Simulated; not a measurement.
Runs of the program on TaS2. The structure is trigonal, space group P-3m1 (No. 164). Conventional cell: a = 3.350 Å, b = 3.350 Å, c = 5.860 Å, α = 90.00°, β = 90.00°, γ = 120.00°. Ta (site symmetry -3m) is surrounded by 6 S at 2.43 Å. Around S (site symmetry 3m) lie 3 Ta at 2.43 Å.

```tsv
task	level	potentials or basis	cell	points for each segment of the path	gap on the mesh (eV)	pressure (GPa)	V0 of scaled cells (Å³/atom)	B0 (GPa)
relaxation of cell and atoms	revPBE	built-in PAW	relaxed	-	none	0.0	-	-
band structure	PBE	built-in PAW polarizable	as given	14	none	9.2	-	-
equation of state	PBEsol+D4	built-in PAW	as given	-	-	-	19.38	(a)
equation of state	PBE+D3(BJ)	built-in PAW	as given	-	-	-	19.74	(b)
```

Alike in all rows: no spin polarisation; k mesh 9 × 9 × 5; cutoff (eV) 420; smearing fermi-dirac 0.05 eV.

**Question.** Estimate the missing entries.

**Answer.** (a) 136; (b) 130.

Caveats: the cell was scaled at fixed shape and fractional positions, which overstates the stiffness of a crystal with free parameters, most of all of layers and chains (some runs); the volume moved by over 15 % (some runs); the plane-wave basis is chosen anew once the cell has moved, so the energies of steps on either side of that aren't comparable (some runs); this functional lacks dispersion, which binds the layers, so the pressure and a relaxed spacing across them are unreliable, and here the layers came unbound (some runs); the volume moved by +48 % from the deposited cell, more than functionals usually miss (some runs); the PAW data sets come from PBE, with cores solved anew for the run's functional, which leaves a small shift of forces and pressure (some runs); spin-orbit coupling is left out, which moves the levels of the heavy elements (some runs).

A k mesh can miss the band edges, and the runs leave out spin-orbit coupling on Ta.

A gap of «none» marks a metal or a gap under the smearing width.

Wall times with 3 atoms in the input: PBE band structure, 3.9 s; PBE+D3(BJ) equation of state, 10 s; PBEsol+D4 equation of state, 13 s; revPBE cell relaxation, 31 s. They ran on 2 threads of Arm Neoverse V1. Launch command of the longest: `dft run input.yaml --threads 2 --pin off --max-ram 5120MiB --backend cpu --events-out ev --progress --plain --runs-dir out`. This isn't a like-for-like benchmark. The hosts were shared with other jobs. The program was a development build.
